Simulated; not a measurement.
# Cr (Im-3m): equation of state

How stiff is Cr in PBE, and what volume does it want? The cell is scaled to several volumes.

All numbers are computed with an electronic-structure code; they aren't measurements. Logs are shortened: lines on timing, memory, paths and dates and some standing lists are left out, and cuts for length are marked.

## 1. The structure

The structure is cubic, space group Im-3m (No. 229). The conventional cell has a = 2.969 Å, b = 2.969 Å, c = 2.969 Å, α = 90.00°, β = 90.00°, γ = 90.00°. Around Cr (site symmetry m-3m) lie 8 Cr at 2.57 Å.

## 2. Equation of state, PBE, collinear spin, ferromagnetic start

Potentials or basis: all-electron LAPW, scalar-relativistic.

No new run: the results of the series are fitted here.

What came out:

```
Equilibrium volume : 11.53 Å³/atom (rough: see the caveat)
Bulk modulus       : 260 GPa (rough)
```

Energy against volume, from the lowest point:
```
volume (Å³/atom)  energy (meV/atom)
          12.299               0.00
          12.561              26.93
          12.823              59.81
          13.084              97.96
          13.346             140.78
          13.608             187.72
          13.870             238.28
```

Caveat: the minimum lies near or beyond the end of the volumes run; the starting moments weren't kept.

Run time: the PBE equation of state behind this took 59 s of wall time on 2 threads of Arm Neoverse V1. The host was shared, and the program was a development build.
